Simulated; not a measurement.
Relax this structure to zero stress and force, keeping its symmetry:

```cif
data_structure
_symmetry_space_group_name_H-M 'R3m:H'
_symmetry_Int_Tables_number 160
_cell_length_a 8.4499
_cell_length_b 8.4499
_cell_length_c 10.8395
_cell_angle_alpha 90.000
_cell_angle_beta 90.000
_cell_angle_gamma 120.000
_cell_volume 670.26
loop_
_atom_site_label
_atom_site_type_symbol
_atom_site_symmetry_multiplicity
_atom_site_Wyckoff_symbol
_atom_site_fract_x
_atom_site_fract_y
_atom_site_fract_z
_atom_site_occupancy
Cs1 Cs 3 a 0.33333 0.66667 0.67546 1
Ge1 Ge 3 a 0.33333 0.66667 0.21119 1
I1 I 9 b 0.16980 0.83020 0.33624 1
```

Computed with DFT r2SCAN, scalar-relativistic, plane waves, PAW.

Plane waves to 500 eV, a k mesh through Γ of 6×6×6 on the computed 5-atom cell and Gaussian smearing (0.02 eV); no spin polarisation.

**Question.** What does it relax to?

**Answer.** The volume stays the same within 0.01 Å³/atom to 44.68 Å³/atom, and the energy changes by under 0.1 meV/atom. Final structure:
```
CELL_PARAMETERS angstrom
4.22494 2.43927 3.61318
-4.22494 2.43927 3.61318
0.00000 -4.87854 3.61318
ATOMIC_POSITIONS crystal
Cs 0.00880 0.00880 0.00880
Ge 0.54453 0.54453 0.54453
I 0.50603 0.99664 0.50603
I 0.50603 0.50603 0.99664
I 0.99664 0.50603 0.50603
```

Cost: 1 run of about 2.2 core-minutes, on Arm Neoverse V2 (shared hosts).